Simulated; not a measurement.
**Computed properties of CuO**

```yaml
crystal:
  lattice:
    - [2.34465, -1.71340, 0.00000]
    - [2.34465, 1.71340, 0.00000]
    - [-0.86055, 0.00000, 5.05944]
  atoms:
    - { symbol: Cu, position: [0.00320, 0.49680, 0.00000] }
    - { symbol: Cu, position: [0.49680, 0.00320, 0.50000] }
    - { symbol: O, position: [0.57140, 0.40560, 0.25370] }
    - { symbol: O, position: [0.40560, 0.57140, 0.75370] }
```

Atom numbers follow the list: Cu1, Cu2, O3, O4.

The cell comes from COD entry 9016057, which wasn't checked; take it as a given geometry.

All numbers are computed: DFT, PBE, all-electron LAPW, scalar-relativistic; DFT, PBE, PAW with the program's default frozen-core files, scalar-relativistic.

For LAPW: a Γ-centred 15×15×8 k mesh, Fermi–Dirac smearing of 0.03 eV, basis error target 0.5 meV/atom, no spin polarisation. PAW takes a cutoff of 420 eV at this cell. The runs share mesh, smearing and spin set-up. Values come from LAPW unless marked.

```yaml
Band_gap: "none: bands cross the Fermi level, a metal"
Stress_xx_yy_zz_compression_positive: 5.47, 6.62, 4.92 GPa
Löwdin_charges_with_0.22_e_of_the_cell_spilling_out_of_the_atomic_basis_so_their_sizes_and_signs_hang_on_that_basis: Cu1 1.02, O3 -0.91 e
Bader_charges_from_the_PAW_run: Cu1 +1.00, O3 -1.00 e
Volume_per_atom: 10.16 Å³
```

(1) Give the computed value. Pressure at this cell.

(2) Predict this quantity. Largest force.

(3) Give the computed value. Density of states at the Fermi level (0.2 eV bin).

## Answers

(1) 56.7 kbar.

(2) 0.759 eV/Å on Cu1.

(3) 2.20 states/eV per cell.

Run times: of two timed runs behind this (inputs of 4 atoms), the shorter took 1.8 min of wall time and the longer 16 min, on one thread of Arm Neoverse V1. Launch command: `dft run input.yaml --threads 1 --pin off --max-ram 3072MiB --backend cpu --events-out ev --progress --plain --runs-dir out`. The hosts were shared with other jobs. The program was a development build.
